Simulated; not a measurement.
**GaP (F-43m): La in place of Ga**

Aim: put La in place of Ga into a supercell of GaP (F-43m) with 32 atoms, relax the atoms and find what it costs and how the neighbours respond.

Program: an electronic-structure code. Level of theory: DFT PBEsol, scalar-relativistic, plane waves, PAW. These are calculated values, not measurements.

3 further runs of the same task are left out: 3 set aside as unsound or not needed.

### 1 The system as given

The cell holds 32 atoms (Ga15LaP16): a = 9.420 Å, b = 9.420 Å, c = 9.420 Å, α = 109.47°, β = 109.47°, γ = 109.47°.

The coordinates of this cell stand in the input of its own run.

The host was relaxed before at PBEsol: a = 5.438 Å, b = 5.438 Å, c = 5.438 Å, α = 90.00°, β = 90.00°, γ = 90.00° (conventional cell), 20.106 Å³/atom.

Places, in fractions of the supercell: La in place of Ga at (0.250, 0.250, 0.500). The start keeps the symmetry of the ideal site.

Earlier runs gave the host's free energy in this supercell, -71744.884 eV, its gap, 1.45 eV.

### 2 Charge 0, atoms relaxed

Contents of input.yaml:

```yaml
crystal:
  lattice:
    - [5.4384489087, -5.4384489087, 5.4384489087]
    - [-5.4384489087, 5.4384489087, 5.4384489087]
    - [-5.4384489087, -5.4384489087, -5.4384489087]
  atoms:
    - { symbol: La, position: [0.25, 0.25, 0.5] }
    - { symbol: Ga, position: [0.5, 0.25, 0.25] }
    - { symbol: Ga, position: [0.75, 0.25, 0.0] }
    - { symbol: Ga, position: [0.0, 0.5, 0.5] }
    - { symbol: Ga, position: [0.25, 0.5, 0.25] }
    - { symbol: Ga, position: [0.0, 0.25, 0.75] }
    - { symbol: Ga, position: [0.75, 0.75, 0.5] }
    - { symbol: Ga, position: [0.5, 0.5, 0.0] }
    - { symbol: Ga, position: [0.75, 0.5, 0.75] }
    - { symbol: Ga, position: [0.0, 0.75, 0.25] }
    - { symbol: Ga, position: [0.5, 0.0, 0.5] }
    - { symbol: Ga, position: [0.25, 0.75, 0.0] }
    - { symbol: Ga, position: [0.75, 0.0, 0.25] }
    - { symbol: Ga, position: [0.5, 0.75, 0.75] }
    - { symbol: Ga, position: [0.0, 0.0, 0.0] }
    - { symbol: Ga, position: [0.25, 0.0, 0.75] }
    - { symbol: P, position: [0.25, 0.0, 0.5] }
    - { symbol: P, position: [0.5, 0.0, 0.25] }
    - { symbol: P, position: [0.75, 0.0, 0.0] }
    - { symbol: P, position: [0.0, 0.25, 0.5] }
    - { symbol: P, position: [0.25, 0.25, 0.25] }
    - { symbol: P, position: [0.0, 0.0, 0.75] }
    - { symbol: P, position: [0.75, 0.5, 0.5] }
    - { symbol: P, position: [0.5, 0.25, 0.0] }
    - { symbol: P, position: [0.75, 0.25, 0.75] }
    - { symbol: P, position: [0.0, 0.5, 0.25] }
    - { symbol: P, position: [0.5, 0.75, 0.5] }
    - { symbol: P, position: [0.25, 0.5, 0.0] }
    - { symbol: P, position: [0.75, 0.75, 0.25] }
    - { symbol: P, position: [0.5, 0.5, 0.75] }
    - { symbol: P, position: [0.0, 0.75, 0.0] }
    - { symbol: P, position: [0.25, 0.75, 0.75] }
  host:
    lattice:
      - [0.0, 2.7192244544, 2.7192244544]
      - [2.7192244544, 0.0, 2.7192244544]
      - [2.7192244544, 2.7192244544, 0.0]
    atoms:
      - { symbol: Ga, position: [0.0, 0.0, 0.0] }
      - { symbol: P, position: [0.25, 0.25, 0.25] }
basis:
  ecutwfc: 420
  xc_grid: 2
kpoints:
  mp_grid: { grid: [2, 2, 2], shift: [0.5, 0.5, 0.5] }
hamiltonian:
  xc: pbesol
scf:
  occupations: { method: gaussian, width: 0.02 }
output:
  forces: true
  stress: false
  eigenvalues: true
  charged_corrections: { defect_position: [0.25, 0.25, 0.5] }
  write_density: true
  write_potential: true
  elf: true
  volumetric_format: npy
relax:
  adjacent_minimum: "off"
  f_tol: 0.03
  max_steps: 40
```

Run with:

```
dft run input.yaml --threads 8 --pin off --max-ram 16384MiB --backend cpu --events-out ev --progress --plain --runs-dir out
```

Log:

```text
Warning: RAYON_NUM_THREADS=8 ignored (pool sized by the plan → 8); use --threads N
Engine: dft, aarch64-unknown-linux-gnu
Pseudopotentials: kind: paw
Pseudopotential: La, paw, valence charge 11, recommended cutoff 420 eV (normal), La.paw
Pseudopotential: Ga, paw, valence charge 13, recommended cutoff 420 eV (normal), Ga.paw
Pseudopotential: P, paw, valence charge 5, recommended cutoff 420 eV (normal), P.paw
Functional definition: PBEsol
  exchange = pbesol_x
  correlation = pbesol_c
Crystal: 32 atoms, lattice volume = 643.406 Å³
Basis set: ecut = 420 eV, 12623 PW (Γ), exchange–correlation on 128×128×128 points (8 copies of the dense FFT grid, shifted against one another)
Bands: 175, of which v1, the nominal top of the filled ones, is band 143 counted from 1 (142 counted from 0)
Symmetry: 24 space group operations
Space group: I-43m (ITA 217), of the structure as read, at distance tolerance 8.6e-5 Å
k-points: 2 of 8 (time reversal used)
Non-local potential: La, projectors of the file, l = 0: 3, l = 1: 2, l = 2: 2, l = 3: 3
Non-local potential: Ga, projectors of the file, l = 0: 2, l = 1: 2, l = 2: 3, l = 3: 1
Non-local potential: P, projectors of the file, l = 0: 2, l = 1: 2, l = 2: 2
PAW form: soft (Blöchl's): semilocal exchange-correlation on the pseudo side does not see the compensation charge
PAW frozen core: La, regenerated for the run's functional, and the local potential with it (the file was generated under x = pbe(κ = 0.804, μ = 0.2195149727645171), c = pbe(β = 0.06672455060314922))
PAW frozen core: Ga, regenerated for the run's functional, and the local potential with it (the file was generated under x = pbe(κ = 0.804, μ = 0.2195149727645171), c = pbe(β = 0.06672455060314922))
PAW frozen core: P, regenerated for the run's functional, and the local potential with it (the file was generated under x = pbe(κ = 0.804, μ = 0.2195149727645171), c = pbe(β = 0.06672455060314922))
PAW one-centre angular grid: La, 590 points (default); XC on 64 Gauss nodes
PAW one-centre angular grid: Ga, 590 points (default); XC on 64 Gauss nodes
PAW one-centre angular grid: P, 110 points (default); XC on 64 Gauss nodes
Initial density: superposition of atomic densities (neutral atoms: chi_scale 0, normalization atom), corrected by the library's trained network
Initial wavefunctions: pseudopotential atomic-orbital guess
Functional: x = pbesol(κ = 0.804, μ = 0.12345679012345678), c = pbesol(β = 0.046)
SCF iter   1: F=—  HF=-74158.534620 eV  |F-HF|=—  |Δ(HF+E_count)|=         —  Δρ=5.82e-3  dr2=3.60e-1  ethr=1.77e-3  ⟨swp⟩=8.5  Hψ=1699  notcnv=0  defer=4
preconditioner: auto → Resta (q_TF=auto, 2.383 Å⁻¹)  ε∞=4.4  [insulator: Δε(μ)=1.680 eV  Ē_g=13.478 eV  σ=0.020 eV  W_gap=1.00  n_scr=140 (ndim 8)  ℏωp=24.7 eV  f_vac=0.009  D(μ)=0.00/eV (n_scr^D=0)  ε∞_Penn≈4.4]
SCF iter   2: F=—  HF=-74158.461664 eV  |F-HF|=—  |Δ(HF+E_count)|=   7.30e-2  Δρ=2.47e-3  dr2=5.99e-2  ethr=1.26e-4  ⟨swp⟩=3.0  Hψ=719  notcnv=0  defer=49
SCF iter   3: F=—  HF=-74158.454839 eV  |F-HF|=—  |Δ(HF+E_count)|=   6.83e-3  Δρ=9.11e-4  dr2=8.17e-3  ethr=2.10e-5  ⟨swp⟩=2.5  Hψ=436  notcnv=0  defer=49
SCF iter   4: F=—  HF=-74158.456004 eV  |F-HF|=—  |Δ(HF+E_count)|=   1.17e-3  Δρ=3.92e-4  dr2=1.30e-3  ethr=2.85e-6  ⟨swp⟩=2.0  Hψ=599  notcnv=0  defer=49
SCF iter   5: F=—  HF=-74158.456541 eV  |F-HF|=—  |Δ(HF+E_count)|=   5.37e-4  Δρ=1.51e-4  dr2=1.72e-4  ethr=4.54e-7  ⟨swp⟩=2.0  Hψ=584  notcnv=0  defer=49
SCF iter   6: F=-74158.456511 eV  HF=-74158.456500 eV  |F-HF|=1.10e-5  |Δ(HF+E_count)|=   4.06e-5  Δρ=5.65e-5  dr2=1.64e-5  ethr=7.87e-9  ⟨swp⟩=21.0  Hψ=3968  notcnv=0
SCF 1 converged in 6 iterations: F = -74158.456511 eV  dr2 = 1.64e-5
relax step   1: F+E_penalty+E_count = -74158.45651125 eV  Δ(F+E_penalty+E_count) = +0.000e0 eV  max|allowed force component| = 3.332e0 eV/Å  Δτ_max = 0.0000 Å  (6 SCF iters, dr2 threshold 2.25e-5 eV, accepted)
Initial density: handed on by an earlier stage of this run
Initial wavefunctions: those handed on with the density
iter 1 solved again at ethr=4.15e-4 eV; its pass at ethr=3.10e-3 eV (dr2=1.19e0 eV) is discarded
SCF iter   1: F=—  HF=-74161.827432 eV  |F-HF|=—  |Δ(HF+E_count)|=         —  Δρ=7.79e-3  dr2=1.17e0  ethr=4.15e-4  ⟨swp⟩=2.0  Hψ=1299  notcnv=0  defer=50
preconditioner: auto → Resta (q_TF=auto, 2.383 Å⁻¹)  ε∞=4.3  [insulator: Δε(μ)=1.795 eV  Ē_g=13.668 eV  σ=0.020 eV  W_gap=1.00  n_scr=140 (ndim 8)  ℏωp=24.7 eV  f_vac=0.001  D(μ)=0.00/eV (n_scr^D=0)  ε∞_Penn≈4.3]
SCF iter   2: F=—  HF=-74161.559509 eV  |F-HF|=—  |Δ(HF+E_count)|=   2.68e-1  Δρ=3.34e-3  dr2=9.58e-2  ethr=4.09e-4  ⟨swp⟩=4.0  Hψ=620  notcnv=0  defer=50
SCF iter   3: F=—  HF=-74161.538148 eV  |F-HF|=—  |Δ(HF+E_count)|=   2.14e-2  Δρ=1.14e-3  dr2=5.53e-3  ethr=3.35e-5  ⟨swp⟩=4.0  Hψ=576  notcnv=0  defer=50
SCF iter   4: F=—  HF=-74161.537077 eV  |F-HF|=—  |Δ(HF+E_count)|=   1.07e-3  Δρ=2.74e-4  dr2=8.33e-4  ethr=1.93e-6  ⟨swp⟩=3.0  Hψ=603  notcnv=0  defer=50
SCF iter   5: F=—  HF=-74161.536765 eV  |F-HF|=—  |Δ(HF+E_count)|=   3.12e-4  Δρ=9.01e-5  dr2=6.48e-5  ethr=2.91e-7  ⟨swp⟩=3.0  Hψ=651  notcnv=0  defer=50
SCF iter   6: F=-74161.536757 eV  HF=-74161.536758 eV  |F-HF|=9.87e-7  |Δ(HF+E_count)|=   6.39e-6  Δρ=3.73e-5  dr2=1.05e-5  ethr=2.26e-8  ⟨swp⟩=23.0  Hψ=3958  notcnv=0
SCF 2 converged in 6 iterations: F = -74161.536757 eV  dr2 = 1.05e-5
relax step   2: F+E_penalty+E_count = -74161.53675738 eV  Δ(F+E_penalty+E_count) = -3.080e0 eV  max|allowed force component| = 1.172e0 eV/Å  Δτ_max = 0.1993 Å  (6 SCF iters, dr2 threshold 1.00e-4 eV, accepted)
iter 1 solved again at ethr=2.72e-4 eV; its pass at ethr=3.10e-3 eV (dr2=7.77e-1 eV) is discarded
SCF iter   1: F=—  HF=-74162.459444 eV  |F-HF|=—  |Δ(HF+E_count)|=         —  Δρ=6.88e-3  dr2=7.75e-1  ethr=2.72e-4  ⟨swp⟩=2.0  Hψ=1339  notcnv=0  defer=41
preconditioner: auto → Resta (q_TF=auto, 2.383 Å⁻¹)  ε∞=4.3  [insulator: Δε(μ)=1.750 eV  Ē_g=13.545 eV  σ=0.020 eV  W_gap=1.00  n_scr=140 (ndim 8)  ℏωp=24.7 eV  f_vac=0.002  D(μ)=0.00/eV (n_scr^D=0)  ε∞_Penn≈4.3]
SCF iter   2: F=—  HF=-74162.293102 eV  |F-HF|=—  |Δ(HF+E_count)|=   1.66e-1  Δρ=3.04e-3  dr2=6.98e-2  ethr=2.71e-4  ⟨swp⟩=4.0  Hψ=661  notcnv=0  defer=41
SCF iter   3: F=—  HF=-74162.279607 eV  |F-HF|=—  |Δ(HF+E_count)|=   1.35e-2  Δρ=9.75e-4  dr2=4.14e-3  ethr=2.44e-5  ⟨swp⟩=4.0  Hψ=500  notcnv=0  defer=41
SCF iter   4: F=—  HF=-74162.279110 eV  |F-HF|=—  |Δ(HF+E_count)|=   4.97e-4  Δρ=2.24e-4  dr2=4.63e-4  ethr=1.45e-6  ⟨swp⟩=3.0  Hψ=643  notcnv=0  defer=41
SCF iter   5: F=—  HF=-74162.278901 eV  |F-HF|=—  |Δ(HF+E_count)|=   2.10e-4  Δρ=8.20e-5  dr2=5.21e-5  ethr=1.62e-7  ⟨swp⟩=2.5  Hψ=650  notcnv=0  defer=41
SCF iter   6: F=-74162.278898 eV  HF=-74162.278905 eV  |F-HF|=6.89e-6  |Δ(HF+E_count)|=   4.47e-6  Δρ=3.11e-5  dr2=1.30e-5  ethr=1.82e-8  ⟨swp⟩=23.0  Hψ=4132  notcnv=0
SCF 3 converged in 6 iterations: F = -74162.278898 eV  dr2 = 1.30e-5
relax step   3: F+E_penalty+E_count = -74162.27889818 eV  Δ(F+E_penalty+E_count) = -7.421e-1 eV  max|allowed force component| = 3.434e-2 eV/Å  Δτ_max = 0.1689 Å  (6 SCF iters, dr2 threshold 8.58e-5 eV, accepted)
iter 1 solved again at ethr=4.54e-9 eV; its pass at ethr=3.10e-3 eV (dr2=1.30e-5 eV) is discarded
SCF iter   1: F=—  HF=-74162.278892 eV  |F-HF|=—  |Δ(HF+E_count)|=         —  Δρ=3.10e-5  dr2=1.30e-5  ethr=4.54e-9  ⟨swp⟩=1.0  Hψ=824  notcnv=0
preconditioner: auto → Resta (q_TF=auto, 2.383 Å⁻¹)  ε∞=4.4  [insulator: Δε(μ)=1.768 eV  Ē_g=13.354 eV  σ=0.020 eV  W_gap=1.00  n_scr=140 (ndim 8)  ℏωp=24.7 eV  f_vac=0.001  D(μ)=0.00/eV (n_scr^D=0)  ε∞_Penn≈4.4]
SCF iter   2: F=—  HF=-74162.278904 eV  |F-HF|=—  |Δ(HF+E_count)|=   1.21e-5  Δρ=1.61e-5  dr2=2.30e-6  ethr=4.54e-9  ⟨swp⟩=2.0  Hψ=592  notcnv=0
SCF iter   3: F=—  HF=-74162.278905 eV  |F-HF|=—  |Δ(HF+E_count)|=   8.80e-7  Δρ=8.47e-6  dr2=6.72e-7  ethr=8.05e-10  ⟨swp⟩=2.0  Hψ=483  notcnv=0
SCF iter   4: F=—  HF=-74162.278905 eV  |F-HF|=—  |Δ(HF+E_count)|=   3.62e-7  Δρ=3.43e-6  dr2=1.09e-7  ethr=2.35e-10  ⟨swp⟩=2.0  Hψ=590  notcnv=0
SCF iter   5: F=-74162.278905 eV  HF=-74162.278905 eV  |F-HF|=1.34e-9  |Δ(HF+E_count)|=   2.68e-8  Δρ=8.52e-7  dr2=3.71e-9  ethr=3.50e-11  ⟨swp⟩=12.0  Hψ=2423  notcnv=0
SCF 4 converged in 5 iterations: F = -74162.278905 eV  dr2 = 3.71e-9
relax step   4: F+E_penalty+E_count = -74162.27890547 eV  Δ(F+E_penalty+E_count) = -7.295e-6 eV  max|allowed force component| = 3.431e-2 eV/Å  Δτ_max = 0.0000 Å  (5 SCF iters, accepted)
SCF iter   1: F=—  HF=-74162.281715 eV  |F-HF|=—  |Δ(HF+E_count)|=         —  Δρ=3.87e-4  dr2=8.10e-4  ethr=7.83e-6  ⟨swp⟩=3.0  Hψ=588  notcnv=0  defer=44
preconditioner: auto → Resta (q_TF=auto, 2.383 Å⁻¹)  ε∞=4.4  [insulator: Δε(μ)=1.764 eV  Ē_g=13.356 eV  σ=0.020 eV  W_gap=1.00  n_scr=140 (ndim 8)  ℏωp=24.7 eV  f_vac=0.001  D(μ)=0.00/eV (n_scr^D=0)  ε∞_Penn≈4.4]
SCF iter   2: F=—  HF=-74162.281600 eV  |F-HF|=—  |Δ(HF+E_count)|=   1.15e-4  Δρ=1.94e-4  dr2=1.13e-4  ethr=2.83e-7  ⟨swp⟩=2.0  Hψ=479  notcnv=0  defer=44
SCF iter   3: F=—  HF=-74162.281587 eV  |F-HF|=—  |Δ(HF+E_count)|=   1.29e-5  Δρ=4.78e-5  dr2=9.81e-6  ethr=3.96e-8  ⟨swp⟩=2.5  Hψ=395  notcnv=0  defer=44
SCF iter   4: F=—  HF=-74162.281826 eV  |F-HF|=—  |Δ(HF+E_count)|=   2.39e-4  Δρ=8.50e-6  dr2=4.58e-7  ethr=3.43e-9  ⟨swp⟩=2.0  Hψ=483  notcnv=0  defer=44
SCF iter   5: F=—  HF=-74162.281826 eV  |F-HF|=—  |Δ(HF+E_count)|=   2.69e-9  Δρ=5.35e-6  dr2=1.44e-7  ethr=3.50e-11  ⟨swp⟩=17.5  Hψ=3289  notcnv=0
SCF iter   6: F=-74162.281826 eV  HF=-74162.281826 eV  |F-HF|=4.37e-9  |Δ(HF+E_count)|=   7.60e-8  Δρ=1.42e-6  dr2=1.83e-8  ethr=3.50e-11  ⟨swp⟩=9.0  Hψ=2213  notcnv=0
SCF 5 converged in 6 iterations: F = -74162.281826 eV  dr2 = 1.83e-8
relax step   5: F+E_penalty+E_count = -74162.28182637 eV  Δ(F+E_penalty+E_count) = -2.921e-3 eV  max|allowed force component| = 1.180e-2 eV/Å  Δτ_max = 0.0044 Å  (6 SCF iters, accepted)
SCF converged after 6 iterations
```

(Part 1 of 2 ends here.)

Cost: 4 of the runs behind this (inputs of 2 to 32 atoms) took 1.5 to 42 s of wall time each, on 8 threads of Arm Neoverse V1. For example: PBEsol cell relaxation (2 atoms), 1.8 s; PBEsol single point (32 atoms), 5.2 s; PBEsol relaxation (32 atoms), 42 s. Each time covers all that its run computed. The machines were shared, so the times are rough. The program was a development build.
